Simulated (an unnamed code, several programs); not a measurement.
WO3 (started from an entry of an open crystallographic database), relaxed with r2SCAN in the unnamed code (plane waves, PAW): it is hexagonal, P6/mmm (No. 191); a = 7.382 Å, c = 3.797 Å in the conventional setting, 14.93 Å³ an atom. Around W lie 6 O at 1.90 Å; around O lie 2 W at 1.90 Å. The cell was then scaled with its shape and fractional coordinates held, which makes it stiffer than a relaxed compression. No spin polarisation and no zero-point or thermal motion.

```tsv
V (Å³/atom)	E (meV/atom)
14.036	43.41
14.484	10.24
14.932	0.00
15.828	35.01
```

(1) Pass a cubic E = c₀ + c₁u + c₂u² + c₃u³, with u = V − 14.820 Å³, through these points.

(2) Where is the minimum, and what bulk modulus follows?

(3) Predict the energy and the pressure at the withheld volume, 15.380 Å³.

## Answers

(1) c₀ = 0.59, c₁ = -10.912, c₂ = 50.911, c₃ = -6.1632 (meV and Å³).

(2) dE/du = 0 at u = +0.109, so V₀ = 14.93 Å³. B = V₀ d²E/dV² = 14.93 × (2c₂ + 6c₃u) = 14.93 × 97.780 = 1460 meV/Å³, and 1 meV/Å³ is 0.16022 GPa: 234 GPa. A third-order Birch-Murnaghan fit to all five points gives 14.93 Å³ and 232 GPa.

(3) With u = +0.560: E ≈ 9.36 meV and P = −dE/dV ≈ -6.46 GPa. The run gives 9.24 meV and, from its stress, -6.42 GPa.

Cost: 5 of the runs behind this (r2SCAN single point; inputs of 12 atoms) took 18 to 20 s of wall time each (median 20 s), on 2 threads of Arm Neoverse V2. Launch command: `dft run input.yaml --threads 2 --pin off --max-ram 3686MiB --backend cpu --events-out ev --progress --plain --runs-dir out`. The hosts were shared, so the times are rough. The unnamed code was a development build.
